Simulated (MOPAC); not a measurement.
Settings test, MOPAC on TiS2

Simulated with MOPAC 23.2.5. This is a test of settings. The cell began as a measured structure and was relaxed with r2SCAN+rVV10 in plane waves (unnamed code). All runs are without spin polarisation.

Space group P-3m1 (No. 164), trigonal; a = 3.411 Å, c = 5.742 Å in the conventional setting, 19.28 Å³ an atom. Ti has 6 S at 2.42 Å; S has 3 Ti at 2.42 Å.

The base run uses PM7 on a cluster of 54 atoms.

```
PM7 1SCF GRADIENTS AUX(PRECISION=6) THREADS=1
crystal as a cluster of 3x3x2 conventional cells

Ti -5.896159 1 3.410831 1 -0.369728 1
S -2.053348 1 3.410831 1 1.279418 1
S -4.201824 1 3.410831 1 4.081191 1
Ti -6.255172 1 3.410831 1 5.360610 1
S -2.412361 1 3.410831 1 7.009756 1
S -4.560837 1 3.410831 1 9.811529 1
Ti -2.948079 1 5.116246 1 -0.184864 1
S 0.894731 1 5.116246 1 1.464283 1
S -1.253745 1 5.116246 1 4.266055 1
Ti -3.307093 1 5.116246 1 5.545474 1
S 0.535718 1 5.116246 1 7.194620 1
S -1.612758 1 5.116246 1 9.996393 1
Ti -0.000000 1 6.821661 1 -0.000000 1
S 3.842811 1 6.821661 1 1.649147 1
S 1.694335 1 6.821661 1 4.450919 1
Ti -0.359013 1 6.821661 1 5.730338 1
S 3.483798 1 6.821661 1 7.379484 1
S 1.335322 1 6.821661 1 10.181257 1
Ti -2.948079 1 1.705415 1 -0.184864 1
S 0.894731 1 1.705415 1 1.464283 1
S -1.253745 1 1.705415 1 4.266055 1
Ti -3.307093 1 1.705415 1 5.545474 1
S 0.535718 1 1.705415 1 7.194620 1
[... 17 lines left out ...]
S -5.360441 1 5.116246 1 6.824892 1
S -7.508916 1 5.116246 1 9.626665 1
Ti 2.948079 1 1.705415 1 0.184864 1
S -2.053348 1 6.821661 1 1.279418 1
S -4.201824 1 6.821661 1 4.081191 1
Ti 2.589066 1 1.705415 1 5.915202 1
S -2.412361 1 6.821661 1 7.009756 1
S -4.560837 1 6.821661 1 9.811529 1
Ti 5.896159 1 3.410831 1 0.369728 1
S 0.894731 1 8.527076 1 1.464283 1
S -1.253745 1 8.527076 1 4.266055 1
Ti 5.537146 1 3.410831 1 6.100066 1
S 0.535718 1 8.527076 1 7.194620 1
S -1.612758 1 8.527076 1 9.996393 1
Tv 8.844238 1 5.116246 1 0.554592 1
Tv -8.844238 1 5.116246 1 -0.554592 1
Tv -0.718026 1 0.000000 1 11.460676 1
```

Command: `mopac run.mop`. It took 2.2 min on 1 thread of Arm Neoverse V1, on a shared host, peak memory 0.1 GiB.

It converged with a gap of 4.12 eV. MOPAC's gap is a Hartree-Fock orbital gap, usually far wider than a measured one, and its energy is the heat of formation.

Each further run moved one setting: CUTOFP (reach of the lattice sums in Å); method (Hamiltonian); ITRY (limit on SCF cycles); cluster (size of the cluster in conventional cells). Changes are from the base run, which isn't itself converged in every setting; energies of another Hamiltonian, functional, basis or charge aren't compared.

```csv
setting,how it ended,gap change (eV),energy change (meV/atom),time (s)
CUTOFP = 40,refused,–,–,0.05
method = PM3,refused,–,–,0.05
method = MNDOD,refused,–,–,0.05
CUTOFP = 10,converged,-0.35,-46.1,120
ITRY = 3 (poor on purpose),not converged,–,–,2.5
cluster = 1x1x1 (poor on purpose),refused,–,–,0.05
```

With method = PM3 nothing was computed: the Hamiltonian has no parameters for an element here. With method = MNDOD nothing was computed: the Hamiltonian has no parameters for an element here. With ITRY = 3 the cycle ended unconverged. With cluster = 1x1x1 nothing was computed: the program stopped at its input check.

The end of the log, shortened, for CUTOFP = 40:

```
    NO.       ATOM           X           Y           Z
 General Reference for PM7:
 "Optimization of Parameters for Semiempirical Methods VI: More Modifications to the
           Empirical Formula: Ti18 S36  =    54 atoms
          Excessive size of lattice vector summation
          To avoid this problem, pack atoms more tightly in the central unit cell (try MAKPOL)
          To over-ride this safety check, add keyword 'GEO-OK'
 *     Error and normal termination messages reported in this calculation     *
 * Excessive size of lattice vector summation                                 *
 * JOB ENDED NORMALLY                                                         *
 TOTAL JOB TIME:             0.01 SECONDS
 == MOPAC DONE ==
```
